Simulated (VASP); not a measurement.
The system is CaMn2As2.

```xyz
5
Lattice="4.0003 0.0000 0.0000 -2.0002 3.4644 0.0000 0.0000 0.0000 6.9955" Properties=species:S:1:pos:R:3 pbc="T T T"
Ca    0.0000    0.0000    0.0000
Mn    0.0000    2.3096    4.3083
Mn    2.0002    1.1548    2.6872
As    2.0002    1.1548    5.1004
As    0.0000    2.3096    1.8951
```

The cell is a database's computed one.

Base run:

| Quantity | Value |
| --- | --- |
| Program | VASP 6.6.1 |
| Functional | r2SCAN |
| Potentials or basis | VASP PAW PBE potentials, release 64 (Ca_sv, Mn_pv, As) |
| Cutoff | 520 eV |
| k mesh | 10 × 10 × 5 |
| Occupations | fermi-dirac, width 0.05 eV |
| Spin | collinear spin, ferromagnetic start |
| Starting moments | [0.0, 3.5, 3.5, 0.0, 0.0] μB |

Its results: band gap on the k mesh none (metal or under the smearing width); pressure 10.2 GPa; net moment 8.35 μB per cell; site moments Ca +0.06; Mn +3.87; As -0.05 μB; largest force 1.493 eV/Å.

The run is repeated on the same cell with these changes: functional from r2SCAN to PBEsol; cutoff from 520 eV to 700 eV. What comes out?

Band gap on the k mesh none (metal or under the smearing width); pressure -4.3 GPa; net moment 5.16 μB per cell; site moments Ca -0.00; Mn +2.58; As -0.10 μB; largest force 0.256 eV/Å.

Caveats: the PAW data sets were made with another functional, which shifts forces and pressure a little; only a ferromagnetic start was run, and an antiferromagnetic order may lie lower in energy.

Timing: of two timed runs behind this (inputs of 5 atoms), the shorter needed 8.4 min of wall time and the longer 28 min, on one MPI rank of Intel Xeon 6975P-C (Granite Rapids). Launch command: `mpirun -np 1 vasp_std > vasp.out`. The hosts were shared with other jobs, which can slow a run.
